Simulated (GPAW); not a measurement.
# AlGaN2 (P3m1) in GPAW: convergence with plane-wave cutoff (eV)

Aim: find how far plane-wave cutoff (eV) must go before the results for AlGaN2 settle, at PBE. This setting moves, with any that are tied to it; all else stays.

All numbers are computed with GPAW 26.7.0; they aren't measurements. Logs are shortened: lines on timing, memory, paths and dates and some standing lists are left out, and cuts for length are marked. The log counts tension as positive stress, the text compression.

### 1 The crystal as given

The structure is trigonal, space group P3m1 (No. 156). The conventional cell has a = 3.145 Å, b = 3.145 Å, c = 5.097 Å, α = 90.00°, β = 90.00°, γ = 120.00°. Ga (site symmetry 3m) is surrounded by 4 N at 1.93 to 1.96 Å. Al (site symmetry 3m) is surrounded by 4 N at 1.89 to 1.90 Å. Around N (site symmetry 3m) lie 1 Al at 1.89 Å and 3 Ga at 1.93 Å. N (site symmetry 3m) is surrounded by 3 Al at 1.90 Å and 1 Ga at 1.96 Å.

The cell comes from a database or a generator and needn't be the stable form of this composition.

### 2 With plane-wave cutoff (eV) 300

File run.py:

```python
from ase.dft.bandgap import bandgap
from ase.io import read, write
from ase.units import GPa
from gpaw import GPAW, PW

atoms = read('POSCAR')

calc = GPAW(mode=PW(300),
            xc='PBE',
            kpts={'size': (7, 7, 4), 'gamma': True},
            occupations={'name': 'fermi-dirac', 'width': 0.05},
            nbands=18,
            convergence={'density': 1e-05, 'energy': 1e-05},
            maxiter=100,
            txt='gpaw.txt')
atoms.calc = calc
energy = atoms.get_potential_energy()
forces = atoms.get_forces()
stress = atoms.get_stress()
calc.write('gs.gpw')
write('result.traj', atoms)
print(f'Energy: {energy:.6f} eV')
print('Forces (eV/A):')
print(forces.round(4))
print('Stress (GPa):', (stress / GPa).round(3))
print('Fermi level:', round(calc.get_fermi_level(), 4), 'eV')
print(f'Gap: {bandgap(calc)[0]:.4f} eV, direct: {bandgap(calc, direct=True)[0]:.4f} eV')
```

File POSCAR:

```
AlGaN2
1.0
    3.1452826441      0.0000000000      0.0000000000
   -1.5726413220      2.7238946718      0.0000000000
    0.0000000000      0.0000000000      5.0968937300
Ga Al N
1 1 2
Direct
    0.6666666667      0.3333333333      0.4971742100
    0.0000000000      0.0000000000      0.9992637700
    0.0000000000      0.0000000000      0.6281583900
    0.6666666667      0.3333333333      0.1118036400
```

Potentials or basis: GPAW PAW data sets (gpaw-data 1.2.1), pw.

Command:

```
$ OMP_NUM_THREADS=1 python run.py
```

gpaw.txt:

```text
__  _  _
 | _ |_)|_||  |
 |__||  | ||/\| - 26.7.0

Input parameters:
  mode=PW(ecut=300.0),
  convergence={'density': 1e-05, 'energy': 1e-05},
  kpts=MonkhorstPack(size=(7, 7, 4), gamma=True),
  maxiter=100,
  nbands=18,
  occupations=Occupations(name='fermi-dirac', width=0.05),
  xc=XC(name='PBE')

Diagonalizing LCAO Hamiltonian
Converting LCAO to pw mode

       Al

       N
            Ga

            N

Atoms  # Å, Bohr magnetons
|   | symbol |        x |        y |        z |    initial magnetic moments |
|---|--------|----------|----------|----------|-----------------------------|
| 0 |     Ga | 1.572641 | 0.907965 | 2.534044 | ( 0.0000,  0.0000,  0.0000) |
| 1 |     Al | 0.000000 | 0.000000 | 5.093141 | ( 0.0000,  0.0000,  0.0000) |
| 2 |      N | 0.000000 | 0.000000 | 3.201657 | ( 0.0000,  0.0000,  0.0000) |
| 3 |      N | 1.572641 | 0.907965 | 0.569851 | ( 0.0000,  0.0000,  0.0000) |

Unit cell  # Å
| periodic |         x |        y |        z |  lengths |     angles |
|----------|-----------|----------|----------|----------|------------|
|      yes |  3.145283 | 0.000000 | 0.000000 | 3.145283 |  90.000000 |
|      yes | -1.572641 | 2.723895 | 0.000000 | 3.145283 |  90.000000 |
|      yes |  0.000000 | 0.000000 | 5.096894 | 5.096894 | 120.000000 |

Number of symmetries: 6
Symmetry operations  # r_c * U_cc + t_c -> r_c
|   | kind |            matrix            |
|---|------|------------------------------|
| 0 |  σ   |  1, 1, 0,  0,-1, 0,  0, 0, 1 |
| 1 |  E   |  1, 0, 0,  0, 1, 0,  0, 0, 1 |
| 2 |  C3  |  0, 1, 0, -1,-1, 0,  0, 0, 1 |
| 3 |  σ   |  0,-1, 0, -1, 0, 0,  0, 0, 1 |
| 4 |  σ   | -1, 0, 0,  1, 1, 0,  0, 0, 1 |
| 5 |  C3  | -1,-1, 0,  1, 0, 0,  0, 0, 1 |

BZ-sampling:
  Number of BZ points: 196
  Number of IBZ points: 28

  Monkhorst-Pack size: [7, 7, 4]
  Monkhorst-Pack shift: [0.0, 0.0, 0.125]

K-points  # in reciprocal-cell coordinates
|     |                                coordinates |     weight |
|-----|--------------------------------------------|------------|
|   0 | (  0.00000000,   0.00000000,   0.00000000) | 0.00510204 |
|   1 | (  0.00000000,   0.00000000,   0.25000000) | 0.01020408 |
|   2 | (  0.00000000,   0.00000000,   0.50000000) | 0.00510204 |
|   3 | (  0.14285714,   0.00000000,  -0.25000000) | 0.03061224 |
|   4 | (  0.14285714,   0.00000000,   0.00000000) | 0.03061224 |
|   5 | (  0.14285714,   0.00000000,   0.25000000) | 0.03061224 |
|   6 | (  0.14285714,   0.00000000,   0.50000000) | 0.03061224 |
|   7 | (  0.28571429,  -0.14285714,   0.00000000) | 0.03061224 |
|   8 | (  0.28571429,  -0.14285714,   0.25000000) | 0.06122449 |
|   9 | (  0.28571429,  -0.14285714,   0.50000000) | 0.03061224 |
| ... |                                            |            |
|  27 | (  0.42857143,   0.42857143,   0.50000000) | 0.03061224 |

Plane wave coefficients: 537
Cutoff: 300.0 eV

Spin-components: 1 (collinear spins)
Bands:           18
Projectors:      20
Spin-degeneracy: 2
Datatype:        complex128

Parallelization:
  kpt:    1
  domain: 1
  band:   1

Density:
  Valence electrons: 16.0
  Components: 1
  Grid points: [14 14 21]
  Charge: 0.0  # |e|

Potential:
  Grid points: [14 14 21]

species:
  Ga:
    name:    Gallium
    Z:       31.0
    valence: 3
    core:    28
    charge:  0.0  # [|e|]
    compensation charges:
      type: gauss
      rc: 0.37  # [Å]
      lmax: 2
    cutoffs:
      filter: 2.06  # [Å]
      core: 4.17  # [Å]
    projectors
    | kind |    occ | energy [eV] | rcut [Å] |
    |------|--------|-------------|----------|
    |   4s |  2.000 |      -8.945 |    1.164 |
    |   4p |  1.000 |      -2.580 |    1.164 |
    |    s |        |      18.266 |    1.164 |
    |    p |        |      24.631 |    1.164 |
    |    d |        |       0.000 |    1.164 |

    Using partial waves for Ga as LCAO basis

  Al:
    name:    Aluminium
    Z:       13.0
    valence: 3
    core:    10
    charge:  0.0  # [|e|]
    compensation charges:
      type: gauss
      rc: 0.34  # [Å]
      lmax: 2
    cutoffs:
      filter: 1.91  # [Å]
      core: 2.36  # [Å]
    projectors
    | kind |    occ | energy [eV] | rcut [Å] |
    |------|--------|-------------|----------|
    |   3s |  2.000 |      -7.753 |    1.085 |
    |   3p |  1.000 |      -2.712 |    1.085 |
    |    s |        |      19.459 |    1.085 |
    |    p |        |      24.499 |    1.085 |
    |    d |        |       0.000 |    1.085 |

    Using partial waves for Al as LCAO basis

  N:
    name:    Nitrogen
    Z:       7.0
    valence: 5
    core:    2
    charge:  0.0  # [|e|]
    compensation charges:
      type: gauss
      rc: 0.18  # [Å]
      lmax: 2
    cutoffs:
      filter: 1.11  # [Å]
      core: 0.96  # [Å]
    projectors
    | kind |    occ | energy [eV] | rcut [Å] |
    |------|--------|-------------|----------|
    |   2s |  2.000 |     -18.583 |    0.603 |
    |   2p |  3.000 |      -7.089 |    0.529 |
    |    s |        |       8.629 |    0.603 |
    |    p |        |      20.123 |    0.529 |
    |    d |        |       0.000 |    0.577 |

    Using partial waves for N as LCAO basis

Reference energy: -62451.537802  # eV

eigensolver:
  PPCG
  Converge bands: occupied
  niter=2

density mixing:
  MSR1-Mixer
  Pratt-step length: 0.05
  Maximum mixing coefficient: 0.75
  Old densities: 10
  SVD Regularization: 0.005
  Good broyden scale: 1.0
  Trust region scale: 1.0
  Backstep threshold: 4.0
  History deletion threshold: 6.0
  Fourier metric: weight=20.0, sigma=0.015

occupation numbers:
  Fermi-Dirac:
    width: 0.0500  # eV

poisson solver:
  ecut: 2400.0  # eV

xc functional:
  name: PBE with 2 nearest neighbor stencil

convergence criteria:
- Maximum integral of absolute [dens]ity change: 1e-05 electrons / valence electron
- Maximum [total energy] change in last 3 cyles: 1e-05 eV / valence electron
- Maximum integral of absolute [eigenst]ate change: 4e-08 eV^2 / valence electron
maximum number of iterations: 100

SCF iterations
|iter     | |      energy | eigst |  dens |
|---------|-|-------------|-------|-------|
|iter:   1| |  -17.955504 | -0.13 |       |
|iter:   2| |  -17.628419 | -2.24 | -0.67 |
|iter:   3| |  -16.422526 | -1.16 | -0.71 |
|iter:   4| |  -16.404053 | -2.91 | -1.34 |
|iter:   5| |  -16.399031 | -3.46 | -1.77 |
|iter:   6| |  -16.398888 | -4.82 | -2.60 |
|iter:   7| |  -16.398929c| -5.74 | -3.02 |
|iter:   8| |  -16.398929c| -6.72 | -3.51 |
|iter:   9| |  -16.398930c| -8.20c| -3.99 |
|iter:  10| |  -16.398930c| -8.48c| -4.43 |
|iter:  11| |  -16.398930c| -9.04c| -5.26c|

Converged in 11 steps
Energy contributions relative to reference atoms: (reference = -62451.537802)

Energy contributions:
  Kinetic:          19.684587
  Coulomb:          -6.031640
  Zero:              0.443630
  External:          0.000000
  Xc:              -30.495508
  Entropy:          -0.000000
  Spinorbit:         0.000000
  ----------------------------
  Free energy:     -16.398930
  Extrapolated:    -16.398930

dipole moment: (-4.520967, -12.731203, 6.480331)  # |e|*Ang

Fermi level: 7.644
Eigenvalues  # (at kpt = [0.000, 0.000, 0.000])
| band index |      eig [eV] | occ [0-2] |
|------------|---------------|-----------|
|          0 |        -9.938 |     2.000 |
|          1 |        -7.896 |     2.000 |
|          2 |        -0.097 |     2.000 |
|          3 |         5.483 |     2.000 |
|          4 |         5.483 |     2.000 |
|          5 |         6.593 |     2.000 |
[... 8 lines left out ...]
|         14 |        18.795 |     0.000 |
|         15 |        18.795 |     0.000 |
|        ... |               |           |
|         17 |        21.322 |     0.000 |

Gap: 2.147 eV
Transition (v -> c):
  (s=0, k=0, n=7, [0.00, 0.00, 0.00]) -> (s=0, k=0, n=8, [0.00, 0.00, 0.00])
No difference between direct/indirect transitions

Forces  # eV/Ang
|        x |        y |        z |
|----------|----------|----------|
| -0.00000 |  0.00000 | -0.16292 |  # Ga   0
|  0.00000 | -0.00000 |  0.11852 |  # Al   1
| -0.00000 |  0.00000 |  0.28663 |  # N    2
|  0.00000 |  0.00000 | -0.36416 |  # N    3

Stress tensor  # eV/Ang^3
|         x |         y |        z |
|-----------|-----------|----------|
|  0.349208 | -0.000000 | 0.000000 |
| -0.000000 |  0.349208 | 0.000000 |
|  0.000000 |  0.000000 | 0.350401 |

# Writing to gs.gpw (mode='')
```

Run time: 6.5 s. Hardware: 1 thread of Arm Neoverse V2, shared host; peak memory 0.13 GiB.

Results:

| Property | Result |
| --- | --- |
| Free energy | -16.3989 eV |
| Pressure | -56.0 GPa |
| Band gap on the k mesh | 2.15 eV, direct |

### 3 With plane-wave cutoff (eV) 350

run.py: that of step 2 with these lines changed.

```diff
@@ -7,3 +7,3 @@
 
-calc = GPAW(mode=PW(300),
+calc = GPAW(mode=PW(350),
             xc='PBE',
```

POSCAR is that of step 2.

Potentials or basis: GPAW PAW data sets (gpaw-data 1.2.1), pw.

Command:

```
$ OMP_NUM_THREADS=1 python run.py
```

Run time: 6.7 s. Hardware: 1 thread of Arm Neoverse V2, shared host; peak memory 0.13 GiB.

What came out:

```
Free energy            : -20.4205 eV
Pressure               : -42.2 GPa
Largest force          : 0.482 eV/Å
Band gap on the k mesh : 2.43 eV, direct
```

### 4 With plane-wave cutoff (eV) 400

run.py: that of step 3 with these lines changed.

```diff
@@ -7,3 +7,3 @@
 
-calc = GPAW(mode=PW(350),
+calc = GPAW(mode=PW(400),
             xc='PBE',
```

POSCAR is that of step 3.

Command:

```
$ OMP_NUM_THREADS=1 python run.py
```

Run time: 7.4 s. Hardware: 1 thread of Arm Neoverse V2, shared host; peak memory 0.14 GiB.

Results:

| Item | Value |
| --- | --- |
| Free energy | -23.0794 eV |
| Pressure | -27.8 GPa |
| Largest force | 0.610 eV/Å |
| Band gap on the k mesh | 2.61 eV, direct |

### 5 With plane-wave cutoff (eV) 500

run.py: that of step 4 with these lines changed.

```diff
@@ -7,3 +7,3 @@
 
-calc = GPAW(mode=PW(400),
+calc = GPAW(mode=PW(500),
             xc='PBE',
```

POSCAR is that of step 4.

Command:

```
$ OMP_NUM_THREADS=1 python run.py
```

Run time: 12 s. Hardware: 1 thread of Arm Neoverse V2, shared host; peak memory 0.15 GiB.

What came out:

```yaml
Free_energy: -25.7112 eV
Pressure: -6.6 GPa
Largest_force: 0.457 eV/Å
Band_gap_on_the_k_mesh: 2.86 eV, direct
```

### 6 With plane-wave cutoff (eV) 600

run.py: that of step 5 with these lines changed.

```diff
@@ -7,3 +7,3 @@
 
-calc = GPAW(mode=PW(500),
+calc = GPAW(mode=PW(600),
             xc='PBE',
```

POSCAR is that of step 5.

Potentials or basis: GPAW PAW data sets (gpaw-data 1.2.1), pw.

Command:

```
$ OMP_NUM_THREADS=1 python run.py
```

It took 13 s on 1 thread of Arm Neoverse V2, shared host; peak memory 0.16 GiB.

The run converged. Its results:

* Free energy: -26.5634 eV
* Pressure: 3.8 GPa
* Largest force: 0.462 eV/Å
* Band gap on the k mesh: 2.94 eV, direct

### 7 With plane-wave cutoff (eV) 700

run.py: that of step 6 with these lines changed.

```diff
@@ -7,3 +7,3 @@
 
-calc = GPAW(mode=PW(600),
+calc = GPAW(mode=PW(700),
             xc='PBE',
```

POSCAR is that of step 6.

Command:

```
$ OMP_NUM_THREADS=1 python run.py
```

It took 12 s on 1 thread of Arm Neoverse V2, shared host; peak memory 0.17 GiB.

Results (log left out):

```
Free energy            : -26.8238 eV
Pressure               : 8.1 GPa
Largest force          : 0.447 eV/Å
Band gap on the k mesh : 2.97 eV, direct
```

### 8 With plane-wave cutoff (eV) 800

run.py: that of step 7 with these lines changed.

```diff
@@ -7,3 +7,3 @@
 
-calc = GPAW(mode=PW(700),
+calc = GPAW(mode=PW(800),
             xc='PBE',
```

POSCAR is that of step 7.

Command:

```
$ OMP_NUM_THREADS=1 python run.py
```

It took 20 s on 1 thread of Arm Neoverse V2, shared host; peak memory 0.18 GiB.

Results (log left out):

```yaml
Free_energy: -26.8943 eV
Pressure: 9.7 GPa
Largest_force: 0.451 eV/Å
Band_gap_on_the_k_mesh: 2.97 eV, direct
```

### 9 With plane-wave cutoff (eV) 1000

run.py: that of step 8 with these lines changed.

```diff
@@ -7,3 +7,3 @@
 
-calc = GPAW(mode=PW(800),
+calc = GPAW(mode=PW(1000),
             xc='PBE',
```

POSCAR is that of step 8.

Potentials or basis: GPAW PAW data sets (gpaw-data 1.2.1), pw.

Command:

```
$ OMP_NUM_THREADS=1 python run.py
```

Wall time 25 s (1 thread of Arm Neoverse V2, shared host); peak memory 0.2 GiB.

It converged, with:

| Quantity | Value |
| --- | --- |
| Free energy | -26.9146 eV |
| Pressure | 10.2 GPa |
| Largest force | 0.450 eV/Å |
| Band gap on the k mesh | 2.97 eV, direct |

### 10 With plane-wave cutoff (eV) 1200

run.py: that of step 9 with these lines changed.

```diff
@@ -7,3 +7,3 @@
 
-calc = GPAW(mode=PW(1000),
+calc = GPAW(mode=PW(1200),
             xc='PBE',
```

POSCAR is that of step 9.

Command:

```
$ OMP_NUM_THREADS=1 python run.py
```

It took 34 s on 1 thread of Arm Neoverse V2, shared host; peak memory 0.23 GiB.

The run converged. Its results:

| Item | Value |
| --- | --- |
| Free energy | -26.9174 eV |
| Pressure | 10.3 GPa |
| Largest force | 0.450 eV/Å |
| Band gap on the k mesh | 2.97 eV, direct |

### 11 The series at a glance

```
plane-wave cutoff (eV)  energy less the tightest run, at zero smearing (meV/atom)  pressure (GPa)  largest force (eV/Å)  gap on the mesh (eV)  SCF cycles  CPU time (s)  peak memory (GiB)
                   300                                                    2629.61          -56.01                     -                 2.147          11           6.5               0.13
                   350                                                    1624.21          -42.20                 0.482                 2.429          11           6.7               0.13
                   400                                                     959.49          -27.76                 0.610                 2.614          11           7.4               0.14
                   500                                                     301.54           -6.57                 0.457                 2.861          11            12               0.15
                   600                                                      88.48            3.81                 0.462                 2.945          11            13               0.16
                   700                                                      23.38            8.13                 0.447                 2.968          11            12               0.17
                   800                                                       5.76            9.67                 0.451                 2.973          11            20               0.18
                  1000                                                       0.69           10.25                 0.450                 2.974          11            25                0.2
                  1200                                                       0.00           10.26                 0.450                 2.973          11            34               0.23
```

Against the tightest run, the energy stays within 1 meV/atom from 1000 on; the pressure stays within 0.1 GPa from 1000 on; the largest force stays within 0.005 eV/Å from 700 on; the gap on the mesh stays within 0.01 eV from 700 on. The tightest run that finished is the yardstick and may itself not be fully converged.
